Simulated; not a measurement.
Wanted: the native input for a run.

```yaml
Task: single point
Functional: PBE
Potentials_or_basis: built-in PAW
Cutoff: "420 eV (not typed: the program's choice for these potentials)"
k_mesh: 9 × 9 × 9
Occupations: gaussian, width 0.017 eV
Spin: no spin polarisation
```

The system is TaSe2.

```
Ta Se
1.0
     1.73590    1.00222    6.73927
    -1.73590    1.00222    6.73927
     0.00000   -2.00445    6.73927
Ta Se
1 2
Direct
  0.99994 0.99994 0.99994
  0.58417 0.58417 0.58417
  0.74889 0.74889 0.74889
```

Measurements of this composition are mostly on another form, of space group No. 194.

The input as run:

input.yaml

```yaml
crystal:
  lattice:
    - [1.7359040624, 1.0022246777, 6.73926787]
    - [-1.7359040624, 1.0022246777, 6.73926787]
    - [0.0, -2.0044493554, 6.73926787]
  atoms:
    - { symbol: Ta, position: [0.99993793, 0.99993793, 0.99993793] }
    - { symbol: Se, position: [0.58417106, 0.58417106, 0.58417106] }
    - { symbol: Se, position: [0.74889101, 0.74889101, 0.74889101] }
hamiltonian:
  xc: pbe
  pseudopotentials: { kind: paw }
kpoints:
  mp_grid: { grid: [9, 9, 9] }
scf:
  occupations: { method: gaussian, width: 0.017 }
output:
  forces: true
  stress: true
  eigenvalues: true
```

Potentials or basis: built-in PAW.

Command:

```console
$ dft run input.yaml --threads 2 --pin off --max-ram 5632MiB --backend cpu --events-out ev --progress --plain --runs-dir out
```

Results of the run:

```yaml
Pressure: 0.7 GPa
Largest_force: 0.120 eV/Å
Band_gap_on_the_k_mesh: none (metal or under the smearing width)
```

Wall time 4.8 s on 2 threads of Arm Neoverse V2, with other jobs on the host, peak memory 0.39 GiB.
